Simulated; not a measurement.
# MnRh (Pm-3m): further runs

One crystal, MnRh, is run at these levels: PBE0; tasks: single point, equation of state.

Program: an electronic-structure code. These are calculated values, not measurements. Logs are shortened: lines on timing, memory, paths and dates and some standing lists are left out, and cuts for length are marked.

### 1 The crystal as given

It takes space group Pm-3m (No. 221, cubic). Conventional cell: a = 3.044 Å, b = 3.044 Å, c = 3.044 Å, α = 90.00°, β = 90.00°, γ = 90.00°. Rh (site symmetry m-3m) has 8 Mn at 2.64 Å as nearest neighbours. Around Mn (site symmetry m-3m) lie 8 Rh at 2.64 Å.

### 2 Single point, PBE0, collinear spin, ferromagnetic start, 13.26 Å³/atom (volume scaled by 0.94)

input reads:

```
crystal:
  lattice:
    - [2.9818601149, 0.0, 0.0]
    - [0.0, 2.9818601149, 0.0]
    - [0.0, 0.0, 2.9818601149]
  atoms:
    - { symbol: Rh, position: [0.5, 0.5, 0.5], spin: 0.6 }
    - { symbol: Mn, position: [0.0, 0.0, 0.0], spin: 4.0 }
hamiltonian:
  xc: pbe0
  pseudopotentials: { kind: paw }
magnetization:
  spin_polarized: true
kpoints:
  mp_grid: { grid: [6, 6, 6] }
scf:
  occupations: { method: fermi_dirac, width: 0.05 }
output:
  forces: true
  stress: true
  eigenvalues: true
```

Potentials or basis: built-in PAW.

Standard output:

```text
Warning: output.stress: scf.convergence.dr2_threshold = 1e-7 eV (the SCF's general default) is looser than the 2e-10 eV advised for a printed stress (1e-10 eV for each atom of the cell: 2). What an SCF threshold leaves in a stress goes as its square root, and in the free energy as the threshold itself, and one threshold admits the most on a small cell: of the crystals measured, under no hybrid functional and no lock of the moments, on runs that ended without the residual-converged pass, on stresses that held no estimate of that error, the worst erred by over 100 MPa in a component at 1e-7 eV an atom and by under 5 at 1e-10. Set scf.convergence.dr2_threshold to 2e-10 eV or tighter. The threshold is an SCF's pass mark: one that does not reach it within its budget of iterations ends unconverged, or closes short of it on a stop that the run arms, and scf.convergence.dr2_threshold's page says what that costs each kind of run
Warning: output.stress: scf.exx.energy_threshold = 1e-6 eV is looser than the 2e-8 eV advised for a stress under a hybrid functional (1e-8 eV for each atom of the cell: 2). Every SCF of the exchange loop can meet its threshold on dr2 while the loop round them stops early: no threshold on dr2 bounds what that leaves in the stress. Set scf.exx.energy_threshold to 2e-8 eV or tighter. The threshold is the loop's pass mark: a loop that does not reach it within its budget of cycles ends unconverged, and scf.exx.energy_threshold's page has the law
GPUs: using 1 of 1 available (devices: 1).
Engine: dft, x86_64-unknown-linux-gnu
Pseudopotentials: kind: paw
Pseudopotential: Rh, paw, valence charge 17, recommended cutoff 420 eV (normal), Rh.paw
Pseudopotential: Mn, paw, valence charge 15, recommended cutoff 420 eV (normal), Mn.paw
Functional definition: PBE0
  parameter a = 0.25
  parameter kappa = 0.804
  parameter beta = 0.06672455060314922
  exchange = (1 - a)*pbe_x(kappa = kappa, mu = beta*pi^2/3) + a*exact_x
  correlation = pbe_c(beta = beta)
device memory: the entry about to start is reckoned to put 0.8 GiB on a device that reports 58.7 GiB free (of which the cap on the GPU budget leaves the run 18.0 GiB)
GPU FFT provider: cuFFT
GPU libraries: cuBLAS 13.8.2, cuFFT 12.4.0, cuSOLVER 12.3.4
Crystal: 2 atoms, lattice volume = 26.513 Å³
Basis set: ecut = 420 eV, 485 PW (Γ), exchange–correlation on 40×40×40 points (8 copies of the dense FFT grid, shifted against one another)
Bands: 23, of which v1, the nominal top of the filled ones, is band 16 counted from 1 (15 counted from 0)
Symmetry: 48 space group operations
Space group: Pm-3m (ITA 221), of the structure as read, at distance tolerance 3.0e-5 Å
Magnetic group: BNS 221.92 (UNI 1594), of the structure as read, at distance tolerance 3.0e-5 Å
k-points: 20 of 216
Non-local potential: Rh, projectors of the file, l = 0: 3, l = 1: 2, l = 2: 2, l = 3: 1
Non-local potential: Mn, projectors of the file, l = 0: 3, l = 1: 2, l = 2: 3, l = 3: 1
PAW form: soft (Blöchl's): semilocal exchange-correlation on the pseudo side does not see the compensation charge
PAW frozen core: Rh, regenerated for the run's functional, and the local potential with it (the file was generated under x = pbe(κ = 0.804, μ = 0.2195149727645171), c = pbe(β = 0.06672455060314922))
PAW frozen core: Mn, regenerated for the run's functional, and the local potential with it (the file was generated under x = pbe(κ = 0.804, μ = 0.2195149727645171), c = pbe(β = 0.06672455060314922))
PAW one-centre angular grid: Rh, 590 points (default); XC on 64 Gauss nodes
PAW one-centre angular grid: Mn, 590 points (default); XC on 64 Gauss nodes
[... 212 lines left out ...]
SCF iter   2: F=-10303.322158 eV  HF=-10303.322158 eV  |F-HF|=9.00e-10  |Δ(HF+E_count)|=  9.19e-10  Δρ=5.35e-6 (↑3.61e-6 ↓5.35e-6)  dr2=7.68e-10  dr2_m=4.31e-9  M=4.750 μB ∫|m|=4.837 μB  ethr=1.15e-11  ⟨swp⟩=3.1  Hψ=1690  notcnv=0
SCF 12 converged in 2 iterations: F = -10303.322158 eV  dr2 = 7.68e-10
  Residual-converged pass: ⟨swp⟩=2.7  Hψ=1591  notcnv=0  max |occ|·‖R‖ = 2.4e-6 eV (tolerance 2.4e-6 eV)  dr2=7.71e-10  dr2_m=4.33e-9  dr2_onsite=1.35e-9  max |Δocc| = 1.3e-14
hybrid outer 11: dexx = +1.170e-9 eV, tail = 1.76e-8 eV, Δε = 8.92e-5 eV (about 2.60e-4 eV left of the loop's levels), ΔF = 1.33e-25 eV/Å (tail 7.23e-26)
this state was not tested for a lower state beside it, because the functional holds exact exchange (a hybrid, or Hartree-Fock), whose exchange loop this test does not read (fock_operator); the stability check (scf.self_checks: high) cannot read this state: a pseudopotential is PAW: the check reads norm-conserving sets alone
hybrid SCF converged: 11 outer / 65 inner (+21 warm-up), last move |dexx| = 1.17e-9 eV, tail = 1.76e-8 eV
Magnetization: 4.7500 μB (18.3750 up, 13.6250 down)
Absolute magnetization: 4.8372 μB (∫|ρ↑−ρ↓|, with the PAW one-centre terms)
Spin contamination: 0.1404 ħ² per cell (⟨S²⟩ above its minimum at these occupations)
Per-site moments (μB) at R_I (Å): [(0.5918383103569694, 1.0652262266394315), (4.056928107448763, 1.0652262266394315)]
Free energy (F): -10303.322158 eV
Frozen-core exchange: fock
Harris-Foulkes:  -10303.322158 eV  (|F-HF|=9.00e-10)
Internal energy: -10303.320472 eV  (E = F + TS)
E sigma→0 (E₀):  -10303.321315 eV
Entropy (-TS):   -0.001685 eV (-0.843 meV/atom)
Fermi energy:    19.350567 eV
--- Per-component energies (eV) ---
  E_band       = -378.699966
  E_kinetic    = 881.041611
  E_local      = -3335.880838  (includes V_loc(G=0)·N_el)
  E_nonlocal   = 606.475160
  E_hartree    = 1285.656844
  E_xc         = -259.046714
  E_vxc        = -326.994371  (∫ρ·V_xc dr)
  E_exx        = -142.528575  (= α·E_x^exact, valence–valence)
  E_paw        = -4829.508434  (= ΣΔE_a)
  E_vpaw       = -489.597832  (= ΣTr[D̂ρ^β])
  E_aug_tail   = 0.000809  (compensation charges beyond the density's cutoff)
  E_ewald      = -4508.812576
  E_core_change = -0.717759  (= ΣΔE_core)
  E_smearing   = -0.001685  (= −TS)
  E_closure    = -0.000001  (closes the sum)
  Σ components = -10303.322158   (vs F -10303.322158, Δ=-1.82e-12)
--- Forces (eV/Å), atoms counted from 1 ---
  atom   1  Rh    -0.00000000     0.00000000    -0.00000000
  atom   2  Mn    -0.00000000     0.00000000     0.00000000
  max |Σ_I F_I| component: 1.25e-25 eV/Å
--- Stress (GPa, compression-positive) ---
       17.220756       0.000000       0.000000
       -0.000000      17.220756       0.000000
        0.000000       0.000000      17.220756
  P = ⅓ Tr σ = 17.2208 GPa (172.208 kbar)
--- Band table (eV; the first three rows and the last of 40) ---
  k-point 0 ↑: bands = ["-67.7354", "-63.5170", "-35.0665", "-35.0665", "-35.0665", "-30.0464", "-30.0464", "-30.0464", "9.9694", "11.9593", "11.9593", "14.8025", "14.8025", "14.8025", "16.6807", "16.6807", "18.8437", "18.8437", "18.8437", "29.7134", "29.7134", "29.7134", "37.5217"]
  k-point 1 ↑: bands = ["-67.7336", "-63.5150", "-35.0801", "-35.0632", "-35.0632", "-30.0921", "-30.0473", "-30.0473", "10.5996", "12.2327", "12.3266", "14.8126", "14.8126", "14.9770", "16.3382", "16.8468", "18.1662", "18.1662", "18.6307", "27.3217", "31.0420", "31.0420", "36.7665"]
  k-point 2 ↑: bands = ["-67.7300", "-63.5105", "-35.1074", "-35.0564", "-35.0564", "-30.1815", "-30.0493", "-30.0493", "12.1701", "12.9947", "13.1094", "14.9154", "14.9154", "15.4059", "15.4339", "16.9732", "16.9732", "17.3581", "18.1274", "23.5288", "34.1154", "34.1154", "35.6867"]
  k-point 19 ↓: bands = ["-62.8006", "-62.0944", "-29.4385", "-29.4385", "-29.4385", "-29.0574", "-29.0574", "-29.0574", "14.5178", "14.5178", "14.5178", "20.1417", "20.1417", "20.1417", "21.3916", "21.3916", "25.4091", "25.4091", "30.8025", "31.6067", "31.6067", "31.6067", "31.7614"]
```

Wall time 42 s (1 × NVIDIA H100 80GB HBM3 with 2 threads of AMD EPYC 7R13 (Zen 3), shared host); peak memory 2.1 GiB.

What came out:

```yaml
Free_energy: -10303.3222 eV
Pressure: 17.2 GPa
Band_gap_on_the_k_mesh: none (metal or under the smearing width)
Net_moment: 4.75 μB per cell
Absolute_moment: 4.84 μB per cell
Site_moments: Rh +0.59; Mn +4.06 μB
```

Caveat: the magnetic or orbital state may not be the lowest; the PAW data sets come from PBE, with cores solved anew for the run's functional, which leaves a small shift of forces and pressure; the thresholds are loose for stress.

### 3 Single point, PBE0, collinear spin, ferromagnetic start, 13.54 Å³/atom (volume scaled by 0.96)

Changes to input since step 2:

```diff
@@ -2,5 +2,5 @@
   lattice:
-    - [2.9818601149, 0.0, 0.0]
-    - [0.0, 2.9818601149, 0.0]
-    - [0.0, 0.0, 2.9818601149]
+    - [3.0028598217, 0.0, 0.0]
+    - [0.0, 3.0028598217, 0.0]
+    - [0.0, 0.0, 3.0028598217]
   atoms:
```

Potentials or basis: built-in PAW.

It took 49 s on 1 × NVIDIA H100 80GB HBM3 with 2 threads of AMD EPYC 7R13 (Zen 3), shared host; peak memory 2.1 GiB.

Results (log left out):

```
Free energy            : -10303.3740 eV
Pressure               : 12.2 GPa
Band gap on the k mesh : none (metal or under the smearing width)
Net moment             : 4.75 μB per cell
Absolute moment        : 4.84 μB per cell
Site moments           : Rh +0.58; Mn +4.08 μB
```

Caveat: the magnetic or orbital state may not be the lowest; the PAW data sets come from PBE, with cores solved anew for the run's functional, which leaves a small shift of forces and pressure; the thresholds are loose for stress.

### 4 Single point, PBE0, collinear spin, ferromagnetic start, 13.82 Å³/atom (volume scaled by 0.98)

Changes to input since step 3:

```diff
@@ -2,5 +2,5 @@
   lattice:
-    - [3.0028598217, 0.0, 0.0]
-    - [0.0, 3.0028598217, 0.0]
-    - [0.0, 0.0, 3.0028598217]
+    - [3.0235698542, 0.0, 0.0]
+    - [0.0, 3.0235698542, 0.0]
+    - [0.0, 0.0, 3.0235698542]
   atoms:
```

Wall time 60 s (1 × NVIDIA H100 80GB HBM3 with 2 threads of AMD EPYC 7R13 (Zen 3), shared host); peak memory 2.1 GiB.

The run converged. Its results:

```
Free energy            : -10303.4091 eV
Pressure               : 7.8 GPa
Band gap on the k mesh : none (metal or under the smearing width)
Net moment             : 4.75 μB per cell
Absolute moment        : 4.85 μB per cell
Site moments           : Rh +0.56; Mn +4.11 μB
```

Caveat: the magnetic or orbital state may not be the lowest; the PAW data sets come from PBE, with cores solved anew for the run's functional, which leaves a small shift of forces and pressure; the thresholds are loose for stress.

### 5 Single point, PBE0, collinear spin, ferromagnetic start, 14.10 Å³/atom

Changes to input since step 4:

```diff
@@ -2,5 +2,5 @@
   lattice:
-    - [3.0235698542, 0.0, 0.0]
-    - [0.0, 3.0235698542, 0.0]
-    - [0.0, 0.0, 3.0235698542]
+    - [3.044, 0.0, 0.0]
+    - [0.0, 3.044, 0.0]
+    - [0.0, 0.0, 3.044]
   atoms:
@@ -21 +21,5 @@
   eigenvalues: true
+  write_density: true
+  write_potential: true
+  elf: true
+  volumetric_format: npy
```

Wall time 56 s (1 × NVIDIA H100 80GB HBM3 with 2 threads of AMD EPYC 7R13 (Zen 3), shared host); peak memory 2.1 GiB.

The run converged. Its results:

- Free energy: -10303.4296 eV
- Pressure: 3.9 GPa
- Band gap on the k mesh: none (metal or under the smearing width)
- Net moment: 4.75 μB per cell
- Absolute moment: 4.86 μB per cell
- Site moments: Rh +0.55; Mn +4.13 μB

Caveat: the magnetic or orbital state may not be the lowest; the PAW data sets come from PBE, with cores solved anew for the run's functional, which leaves a small shift of forces and pressure; the thresholds are loose for stress.

### 6 Single point, PBE0, collinear spin, ferromagnetic start, 14.38 Å³/atom (volume scaled by 1.02)

Changes to input since step 5:

```diff
@@ -2,5 +2,5 @@
   lattice:
-    - [3.044, 0.0, 0.0]
-    - [0.0, 3.044, 0.0]
-    - [0.0, 0.0, 3.044]
+    - [3.0641595279, 0.0, 0.0]
+    - [0.0, 3.0641595279, 0.0]
+    - [0.0, 0.0, 3.0641595279]
   atoms:
```

Potentials or basis: built-in PAW.

It took 51 s on 1 × NVIDIA H100 80GB HBM3 with 2 threads of AMD EPYC 7R13 (Zen 3), shared host; peak memory 2.1 GiB.

The run converged. Its results:

```
Free energy            : -10303.4370 eV
Pressure               : 0.4 GPa
Band gap on the k mesh : none (metal or under the smearing width)
Net moment             : 4.75 μB per cell
Absolute moment        : 4.87 μB per cell
Site moments           : Rh +0.53; Mn +4.15 μB
```

Caveat: the magnetic or orbital state may not be the lowest; the PAW data sets come from PBE, with cores solved anew for the run's functional, which leaves a small shift of forces and pressure; the thresholds are loose for stress.

### 7 Single point, PBE0, collinear spin, ferromagnetic start, 14.67 Å³/atom (volume scaled by 1.04)

Changes to input since step 6:

```diff
@@ -2,5 +2,5 @@
   lattice:
-    - [3.0641595279, 0.0, 0.0]
-    - [0.0, 3.0641595279, 0.0]
-    - [0.0, 0.0, 3.0641595279]
+    - [3.0840572252, 0.0, 0.0]
+    - [0.0, 3.0840572252, 0.0]
+    - [0.0, 0.0, 3.0840572252]
   atoms:
@@ -21,5 +21 @@
   eigenvalues: true
-  write_density: true
-  write_potential: true
-  elf: true
-  volumetric_format: npy
```

Wall time 37 s (1 × NVIDIA H100 80GB HBM3 with 2 threads of AMD EPYC 7R13 (Zen 3), shared host); peak memory 2.1 GiB.

Results (log left out):

| Quantity | Value |
| --- | --- |
| Free energy | -10303.4328 eV |
| Pressure | -2.7 GPa |
| Band gap on the k mesh | none (metal or under the smearing width) |
| Net moment | 4.75 μB per cell |
| Absolute moment | 4.88 μB per cell |
| Site moments | Rh +0.52; Mn +4.18 μB |

Caveat: the magnetic or orbital state may not be the lowest; the PAW data sets come from PBE, with cores solved anew for the run's functional, which leaves a small shift of forces and pressure; the thresholds are loose for stress.

### 8 Single point, PBE0, collinear spin, ferromagnetic start, 14.95 Å³/atom (volume scaled by 1.06)

Changes to input since step 7:

```diff
@@ -2,5 +2,5 @@
   lattice:
-    - [3.0840572252, 0.0, 0.0]
-    - [0.0, 3.0840572252, 0.0]
-    - [0.0, 0.0, 3.0840572252]
+    - [3.1037014315, 0.0, 0.0]
+    - [0.0, 3.1037014315, 0.0]
+    - [0.0, 0.0, 3.1037014315]
   atoms:
@@ -21 +21,5 @@
   eigenvalues: true
+  write_density: true
+  write_potential: true
+  elf: true
+  volumetric_format: npy
```

Run time: 44 s. Hardware: 1 × NVIDIA H100 80GB HBM3 with 2 threads of AMD EPYC 7R13 (Zen 3), shared host; peak memory 2.1 GiB.

It converged, with:

| Property | Result |
| --- | --- |
| Free energy | -10303.4182 eV |
| Pressure | -5.5 GPa |
| Band gap on the k mesh | none (metal or under the smearing width) |
| Net moment | 4.75 μB per cell |
| Absolute moment | 4.89 μB per cell |
| Site moments | Rh +0.50; Mn +4.20 μB |

Caveat: the magnetic or orbital state may not be the lowest; the PAW data sets come from PBE, with cores solved anew for the run's functional, which leaves a small shift of forces and pressure; the thresholds are loose for stress.

### 9 Equation of state, PBE0, collinear spin, ferromagnetic start

Potentials or basis: built-in PAW.

This step only gathers the single runs of the series.

Results:

```
Equilibrium volume                      : 14.42 Å³/atom
Bulk modulus                            : 166 GPa
Pressure derivative of the bulk modulus : 5.0
```

Energy against volume, from the lowest point:
```
volume (Å³/atom)  energy (meV/atom)
          13.257              57.42
          13.539              31.52
          13.821              13.95
          14.103               3.68
          14.385               0.00
          14.667               2.10
          14.949               9.40
```

Caveat: the magnetic or orbital state may not be the lowest; the PAW data sets were made with another functional, which shifts forces and pressure a little.
